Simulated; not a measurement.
**Rb2MgH4 — coordination and Rb-85 quadrupole coupling**

Cell: a computed structure from the Materials Project (it need not be an observed phase), atoms as given.

```cif
data_Rb2MgH4
_symmetry_space_group_name_H-M 'Pnma'
_symmetry_Int_Tables_number 62
_cell_length_a 8.2671
_cell_length_b 6.3978
_cell_length_c 11.2369
_cell_angle_alpha 90.000
_cell_angle_beta 90.000
_cell_angle_gamma 90.000
loop_
_atom_site_label
_atom_site_type_symbol
_atom_site_symmetry_multiplicity
_atom_site_Wyckoff_symbol
_atom_site_fract_x
_atom_site_fract_y
_atom_site_fract_z
Rb1 Rb 4 c 0.1626 0.2500 0.5849
Rb5 Rb 4 c 0.4932 0.2500 0.3001
Mg Mg 4 c 0.2273 0.2500 0.9197
H13 H 8 d 0.3047 0.4875 0.8447
H21 H 4 c 0.0048 0.2500 0.9209
H25 H 4 c 0.8149 0.2500 0.4277
```

One atom of each set is listed.

Computed with an electronic-structure code: DFT, PBE, plane waves and PAW, scalar-relativistic, 420 eV cutoff, Γ-centred 4×5×3 k-points, Fermi–Dirac smearing 0.02 eV.

Q(Rb-85) = 276.0 mb.

Question: Order the Rb environments from the weakest to the strongest quadrupole coupling.
A. Rb1: 10 H at 2.83–3.49 Å
B. Rb5: 9 H at 2.87–3.47 Å

Answer: A (9.48 MHz, η = 0.80), B (12.8 MHz, η = 0.98).

Like point charges on the first shell alone (each adding as 1/d³) would put Rb1 above Rb5: the covalent part of each bond and the atoms beyond the first shell count as well.

Without spin–orbit coupling (the program notes it for Rb) the gradients can shift by some per cent, and by up to a factor of two, as the program warns.

The run behind this (28 atoms in its input) needed 1.8 min on one thread of Intel Xeon Platinum 8259CL (Skylake/Cascade Lake). Command: `dft run input.yaml --threads 1 --pin off --max-ram 2560MiB --backend cpu --events-out ev --progress --plain --runs-dir out`. The host was shared, so the time is rough. The program was a development build.
